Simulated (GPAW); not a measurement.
Runs of GPAW 26.7.0 on Fe. Symmetry: Im-3m, No. 229, cubic system. Conventional cell: a = 2.886 Å, b = 2.886 Å, c = 2.886 Å, α = 90.00°, β = 90.00°, γ = 90.00°. Fe (site symmetry m-3m) has 8 Fe at 2.50 Å as nearest neighbours. 

```tsv
task	level	potentials or basis	cell	smearing	optimizer	fmax	max steps	convergence	target pressure	gap on the mesh (eV)	pressure (GPa)	moment (μB)	relaxed volume (Å³/atom)
relaxation of cell and atoms	revPBE	the program's PAW data sets (release 1.2.1) made for this functional, pw	relaxed	fermi-dirac 0.05 eV	BFGS	0.01 eV/Å	60	density=1e-05 forces=0.0001	-	none	0.0	2.20	11.73
relaxation of cell and atoms	RPBE	the program's PAW data sets (release 1.2.1) made for this functional, pw	relaxed to 20 GPa	fermi-dirac 0.05 eV	BFGS	0.05 eV/Å	40	density=1e-05 forces=0.0001	20 GPa	none	19.8	2.07	-
band structure	PBEsol	PAW data sets generated in the run's folder for this functional, pw	as given	fermi-dirac 0.05 eV	-	-	-	-	-	-	-16.0	(a)	-
band structure	LDA	the program's PAW data sets (release 1.2.1) made for this functional, pw	as given	fermi-dirac 0.05 eV	-	-	-	-	-	-	-25.5	2.20	-
band structure	revPBE	the program's PAW data sets (release 1.2.1) made for this functional, pw	as given	fermi-dirac 0.05 eV	-	-	-	-	-	-	(b)	2.29	-
band structure	RPBE	the program's PAW data sets (release 1.2.1) made for this functional, pw	as given	fermi-dirac 0.05 eV	-	-	-	-	-	-	-1.3	2.30	-
relaxation of cell and atoms	PBEsol	PAW data sets generated in the run's folder for this functional, pw	relaxed	fermi-dirac 0.05 eV	BFGS	0.01 eV/Å	40	density=1e-05 forces=0.0001	-	none	0.0	2.07	10.94
single point	RPBE	the program's PAW data sets (release 1.2.1) made for this functional, pw	as given	gaussian 0.1 eV	-	-	-	-	-	none	-1.3	2.30	-
```

Alike in all rows: spin collinear, ferromagnetic start; k mesh 13 × 13 × 13; cutoff (eV) 600.

Task: Fill in the values left out.

Result: (a) 2.26; (b) -3.1.

Caveats: each step starts from the last one's moments, so a moment once lost doesn't come back (some runs); the real-space grid changes only in steps as the cell moves (some runs); so large a pressure means that the cell lies far from this level's equilibrium, or that cutoff or potentials fall short (some runs).

A gap of «none» marks a metal or a gap under the smearing width.

Runs at the PBE level aren't shown here.

Run times: 8 timed runs behind this took 17 to 64 s of wall time each (median 25 s), on one thread of Intel Xeon Platinum 8488C (Sapphire Rapids). Of these: RPBE single point, 17 s; PBEsol band structure, 24 s; LDA band structure, 25 s; RPBE band structure, 26 s; revPBE cell relaxation, 55 s; PBEsol cell relaxation, 64 s. This isn't a like-for-like benchmark. The hosts were shared with other jobs, which can slow a run.
